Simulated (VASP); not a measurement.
Runs of VASP 6.6.1 on Ga11FeAs12 (a cell with a defect). The cell holds a defect, 24 atoms: a = 11.993 Å, b = 7.996 Å, c = 7.996 Å, α = 60.00°, β = 60.00°, γ = 60.00°. 

| task | level | U | fixed moment (μB) | cell | k mesh | grid for exact exchange (PRECFOCK) | screening parameter | mesh quality | pressure (GPa) | moment (μB) | largest force (eV/Å) |
| --- | --- | --- | --- | --- | --- | --- | --- | --- | --- | --- | --- |
| single point | PBEsol+U | Fe d U = 4 eV | 1 | as given | 2 × 3 × 3 | - | - | not flagged | -0.4 | 1.00 | (c) |
| relaxation of the atoms | PBEsol+U | Fe d U = 4 eV | 1 | atoms relaxed from: atoms moved at random, drawn with an rms of 0.05 Å | 2 × 2 × 2 | - | - | coarse | -0.4 | 1.00 | 0.02 |
| single point | PBEsol+U | Fe d U = 4 eV | - | as given | 2 × 2 × 2 | - | - | coarse | (b) | 3.74 | 0.59 |
| single point | PBEsol | - | 1 | as given | 2 × 2 × 2 | - | - | coarse | -1.0 | 1.00 | 0.80 |
| single point | PBEsol+U | Fe d U = 4 eV | 5 | as given | 2 × 2 × 2 | - | - | coarse | 0.2 | 5.00 | (d) |
| single point | HSE06 | - | 1 | as given | 2 × 2 × 2 | Fast | 0.2 1/A | coarse | -0.3 | 1.00 | 0.24 |
| single point | PBEsol+U | Fe d U = 6 eV | 1 | as given | 2 × 2 × 2 | - | - | coarse | (a) | 1.00 | 0.28 |

Alike in all rows: potentials or basis VASP PAW PBE potentials, release 64 (Fe, Ga_d, As); spin collinear, ferromagnetic start; cutoff (eV) 350; smearing gaussian 0.03 eV.

**Question.** Estimate the missing entries.

**Answer.** (a) -0.1; (b) 0.1; (c) 0.13; (d) 0.65.

Caveats: some runs use coarse meshes; the cutoff is under 1.25 times the usual one of these potentials, so pressure, stress and relaxed cells hold a basis-set (Pulay) error; the PAW data sets were made with another functional, which shifts forces and pressure a little; the total moment is fixed, so each spin has its own Fermi level (some runs); the U is typed as a test and isn't derived for this compound (some runs); only a ferromagnetic start was run, and an antiferromagnetic order may lie lower in energy (some runs).

Wall-clock times with 24 atoms in the input: PBEsol single point, 4.9 min; PBEsol+U single point (4 runs), 4.7 to 15 min each; PBEsol+U relaxation, 40 min; HSE06 single point, 40 min. They ran on 4 MPI ranks of AMD EPYC 9R45 (Zen 5). Launch command: `mpirun -np 4 vasp_std > vasp.out`. This isn't a like-for-like benchmark. The hosts were shared, so the times are rough.
